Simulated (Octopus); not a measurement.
**AgI: equation of state with PBE**

The system is AgI.

```
I Ag
1.0
     0.00000    3.08450    3.08450
     3.08450    0.00000    3.08450
     3.08450    3.08450    0.00000
I Ag
1 1
Direct
  0.50000 0.50000 0.50000
  0.00000 0.00000 0.00000
```

Measurements of this composition are mostly on another form, of space group No. 229.

```json
{
  "Program": "Octopus 16.4",
  "Task": "equation of state",
  "Functional": "PBE",
  "Potentials or basis": "pseudodojo_pbe (PseudoDojo 0.5, PBE)",
  "k mesh": "8 × 8 × 8",
  "Occupations": "fermi-dirac, width 0.05 eV",
  "Spin": "no spin polarisation"
}
```

* Equilibrium volume: 29.87 Å³/atom (rough: see the caveat)
* Bulk modulus: 28 GPa (rough)

Energy against volume, from the lowest point:
```csv
volume (Å³/atom),energy (meV/atom)
27.586,16.13
28.173,6.89
28.759,6.10
29.346,3.92
29.933,0.00
30.520,2.08
31.107,6.44
```

All runs of the series together: 43 min on 1 thread of Arm Neoverse V2 (shared host).

Caveat: the points scatter about the fit; the fit is doubtful: noisy points or a state that changes with volume; the number of grid points is fixed, so the spacing changes with the cell, which shifts volumes and moduli. Spin-orbit coupling is left out, which matters for the levels of I.
